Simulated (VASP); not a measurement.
ZrSiS:

```xyz
6
Lattice="3.5440 0.0000 0.0000 0.0000 3.5440 0.0000 0.0000 0.0000 8.0550" Properties=species:S:1:pos:R:3 pbc="T T T"
Zr    1.7720    0.0000    5.8600
Zr    0.0000    1.7720    2.1950
S     1.7720    0.0000    3.0448
S     0.0000    1.7720    5.0102
Si    1.7720    1.7720    0.0000
Si    0.0000    0.0000    0.0000
```

| Quantity | Value |
| --- | --- |
| Program | VASP 6.6.1 |
| Task | single point |
| Functional | PBE |
| Potentials or basis | VASP PAW PBE potentials, release 64 (Zr_sv, S, Si) |
| Cutoff | 520 eV |
| k mesh | 8 × 8 × 4 |
| Occupations | fermi-dirac, width 0.05 eV |
| Spin | no spin polarisation |

On this cell: pressure 1.9 GPa; largest force 0.326 eV/Å; band gap on the k mesh none (metal or under the smearing width).

The same run follows on a disturbed copy (atoms moved at random, drawn with an rms of 0.05 Å):

```
CELL_PARAMETERS angstrom
3.54400 0.00000 0.00000
0.00000 3.54400 0.00000
0.00000 0.00000 8.05500
ATOMIC_POSITIONS crystal
Zr 0.50255 0.01615 0.72815
Zr 0.00289 0.49770 0.26953
S 0.48041 0.00946 0.37441
S 0.00546 0.50362 0.62689
Si 0.49579 0.50566 0.99388
Si 0.00983 0.00934 0.99880
```

What does the disturbed cell give?

The energy (extrapolated to zero smearing) moves by +12.3 meV/atom; pressure 2.5 GPa; largest force 0.821 eV/Å; band gap on the k mesh none (metal or under the smearing width).

Forces on the atoms (eV/Å):
```
Zr   0.114 -0.453  0.108
Zr  -0.562  0.432 -0.317
S    0.707 -0.313  0.276
S   -0.235  0.338 -0.491
Si   0.300  0.154  0.413
Si  -0.323 -0.157  0.010
```

Stress tensor (GPa, compression positive):
```
 2.20 -0.15  0.27
-0.15  2.60  0.32
 0.27  0.32  2.83
```

Run times: of two timed runs behind this (PBE single point; inputs of 6 atoms), the shorter took 84 s of wall time and the longer 4.3 min, on one MPI rank of Intel Xeon Platinum 8559C (Emerald Rapids). Launch command: `mpirun -np 1 vasp_std > vasp.out`. The hosts were shared, so the times are rough.
